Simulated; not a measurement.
A run of the program:

The input input.yaml:

```yaml
crystal:
  lattice:
    - [0.0, 2.77575, 2.77575]
    - [2.77575, 0.0, 2.77575]
    - [2.77575, 2.77575, 0.0]
  atoms:
    - { symbol: Yb, position: [0.5, 0.5, 0.5], spin: 1.0 }
    - { symbol: P, position: [0.0, 0.0, 0.0] }
hamiltonian:
  xc: pbe
  pseudopotentials: { kind: paw }
magnetization:
  spin_polarized: true
kpoints:
  mp_grid: { grid: [8, 8, 8] }
scf:
  occupations: { method: fermi_dirac, width: 0.05 }
output:
  forces: true
  stress: true
  eigenvalues: true
  write_density: true
  write_potential: true
  elf: true
  volumetric_format: npy
relax:
  f_tol: 0.01
  max_steps: 40
  cell: { stress_tol: 0.05, p_target: 10.0 }
```

Potentials or basis: built-in PAW.

Launch:

```sh
$ dft run input.yaml --threads 2 --pin off --max-ram 5632MiB --backend cpu --events-out ev --progress --plain --runs-dir out
```

Hardware: 2 threads of Arm Neoverse V1, with other jobs on the host.

**Question.** Estimate the wall time of this run.

**Answer.** Wall time 15 s on 2 threads of Arm Neoverse V1, with other jobs on the host, peak memory 0.35 GiB. Counts: scf iterations 62, plane waves 749, k points 29, bands 19, ion steps 5.
